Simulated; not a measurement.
Crystal: SiRu.

```
Ru Si
1.0
     4.70860    0.00000    0.00000
     0.00000    4.70860    0.00000
     0.00000    0.00000    4.70860
Ru Si
4 4
Direct
  0.12941 0.12941 0.12941
  0.37059 0.87059 0.62941
  0.62941 0.37059 0.87059
  0.87059 0.62941 0.37059
  0.83758 0.83758 0.83758
  0.66242 0.16242 0.33758
  0.33758 0.66242 0.16242
  0.16242 0.33758 0.66242
```

The cell comes from a database or a generator and needn't be the stable form of this composition.

Base run:

```yaml
Program: an electronic-structure code
Functional: HSE06
Potentials_or_basis: built-in PAW
Cutoff: 420 eV
Density_cutoff: 1680 eV
k_mesh: 4 × 4 × 4
Occupations: fixed
Spin: no spin polarisation
```

Its results: band gap on the k mesh 0.75 eV, indirect (least direct gap 0.96 eV); largest force 0.177 eV/Å.

Problem. The run is repeated on the same cell with these changes: functional from HSE06 to PBE0; level from hse06 to pbe0. What comes out?

Solution. Band gap on the k mesh 1.43 eV, indirect (least direct gap 1.63 eV); largest force 0.170 eV/Å.

Caveats: the PAW data sets come from PBE, with cores solved anew for the run's functional, which leaves a small shift of forces and pressure.

Not every run made on this cell is shown here.

Wall time of the runs with 8 atoms in the input: HSE06 band structure, 78 s; PBE0 band structure, 83 s. They ran on one NVIDIA H100 GPU, with 2 threads of AMD EPYC 7R13 (Zen 3). Each time covers all that its run computed. The hosts were shared, and the program was a development build.
